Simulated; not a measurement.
Rigid cleavage in Al₃Cu

Computed with an electronic-structure code, DFT PBEsol, scalar-relativistic, plane waves, PAW. Settings: plane waves to 420 eV, k-mesh 17×6×6 (Γ-centred), Gaussian smearing 0.15 eV. No spin polarisation. Energies are free energies at this smearing, counted from the undisturbed cell; pressure is positive in compression.

Zero of the scan (relaxed at this level; it needn't be the usual structure):

```xyz
12
Lattice="0.0000 -2.7797 0.0000 0.0000 0.0000 -7.6030 8.3390 0.0000 0.0000" Properties=species:S:1:pos:R:3 pbc="T T T"
Al    2.0846    0.0000   -3.8015
Al    4.8643    0.0000   -3.8015
Al    7.6440    0.0000   -3.8015
Al    0.6948   -1.3898   -5.9251
Al    3.4745   -1.3898   -5.9251
Al    6.2541   -1.3898   -5.9251
Al    0.6948   -1.3898   -1.6779
Al    3.4745   -1.3898   -1.6779
Al    6.2541   -1.3898   -1.6779
Cu    2.0846    0.0000    0.0000
Cu    4.8643    0.0000    0.0000
Cu    7.6440    0.0000    0.0000
```

The cut lies on the cell's a–b face, a (1 0 0) plane (indices in the standard cell, whose axes needn't be the Cartesian ones shown) of area 21.13 Å², between layers 1.39 Å apart. Vector c is lengthened by d along the normal with the atoms' Cartesian places fixed: one unrelaxed cut a cell. The cell is metallic on the mesh throughout.

Question: Over the sampled range (0.00 to 6.00), is the undisturbed cell the lowest point?

Answer: Yes, every other sampled point lies higher.

The scan:

```
d (Å) energy (J/m²)
 0.00           0.00
 0.50           0.50
 1.00           1.22
 2.00           2.25
 3.00           2.66
 6.00           2.79
```

Cost: 6 runs of about 17 core-minutes in all, on Arm Neoverse V2 (shared hosts).